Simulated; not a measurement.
Crystal: La3AlN.

```xyz
5
Lattice="5.0975 0.0000 0.0000 0.0000 5.0975 0.0000 0.0000 0.0000 5.0975" Properties=species:S:1:pos:R:3 pbc="T T T"
La    2.5488    0.0000    2.5488
La    0.0000    2.5488    2.5488
La    2.5488    2.5488    0.0000
Al    0.0000    0.0000    0.0000
N     2.5488    2.5488    2.5488
```

The cell comes from a database or a generator and needn't be the stable form of this composition.

Base run:

| Property | Result |
| --- | --- |
| Program | unnamed code |
| Functional | PBEsol |
| Potentials or basis | built-in PAW |
| Cutoff | 420 eV (not typed: the program's choice for these potentials) |
| k mesh | 5 × 5 × 5 |
| Occupations | fermi-dirac, width 0.05 eV |
| Spin | no spin polarisation |
| Hubbard terms | La f U = 5 eV |

Its results: band gap on the k mesh none (metal or under the smearing width); pressure -0.8 GPa.

The run is repeated on the same cell with these changes: hubbard terms from La f U = 5 eV to La f U = 2 eV. What comes out?

Band gap on the k mesh none (metal or under the smearing width); pressure -1.9 GPa.

Caveats: the magnetic or orbital state may not be the lowest; U without spin polarisation on a metal has little footing; the PAW data sets come from PBE, with cores solved anew for the run's functional, which leaves a small shift of forces and pressure; the density of states is complete only up to the lowest level of the last band computed.

Cost: of two timed runs behind this (inputs of 5 atoms), the shorter took 3.4 s of wall time and the longer 3.5 s, on 2 threads of Intel Xeon 6975P-C (Granite Rapids). Launch command: `dft run input.yaml --threads 2 --pin off --max-ram 5632MiB --backend cpu --events-out ev --progress --plain --runs-dir out`. The hosts were shared, and the program was a development build.
